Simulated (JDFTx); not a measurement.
The system is RbAu.

```
CELL_PARAMETERS angstrom
4.09800 0.00000 0.00000
0.00000 4.09800 0.00000
0.00000 0.00000 4.09800
ATOMIC_POSITIONS crystal
Au 0.00000 0.00000 0.00000
Rb 0.50000 0.50000 0.50000
```

```yaml
Program: JDFTx 1.7.0 (patched build)
Task: single point
Functional: PBEsol
Potentials_or_basis: PseudoDojo-SR-PBEsol-0.4.1-standard with smoothed tails
Cutoff: 1034 eV
Density_cutoff: 8272 eV
k_mesh: 7 × 7 × 7
Occupations: fermi-dirac, width 0.05 eV
Spin: no spin polarisation
```

On this cell: pressure -0.8 GPa; largest force zero by symmetry; band gap on the k mesh 1.05 eV, indirect (least direct gap 2.32 eV).

The same run follows on a disturbed copy (atoms moved at random, drawn with an rms of 0.05 Å):

```
Au Rb
1.0
     4.09800    0.00000    0.00000
     0.00000    4.09800    0.00000
     0.00000    0.00000    4.09800
Au Rb
1 1
Direct
  0.00046 0.00091 0.99898
  0.49889 0.50200 0.49060
```

Question: What does the disturbed cell give?

Answer: The energy moves by +0.3 meV/atom; pressure -0.8 GPa; largest force 0.033 eV/Å; band gap on the k mesh 1.05 eV, indirect (least direct gap 2.32 eV).

Forces on the atoms (eV/Å):
```
Au  -0.006  0.004 -0.032
Rb   0.006 -0.004  0.032
```

Caveats: spin-orbit coupling is left out, which moves the levels of the heavy elements; an odd mesh through Γ misses points on the zone boundary, where band edges often lie.

Of two timed runs behind this (PBEsol single point; inputs of 2 atoms), the shorter took 1.8 min of wall time and the longer 17 min, on one thread of Arm Neoverse V2. Launch command: `jdftx -c 1 -i RbAu.in -o RbAu.out`. The hosts were shared with other jobs.
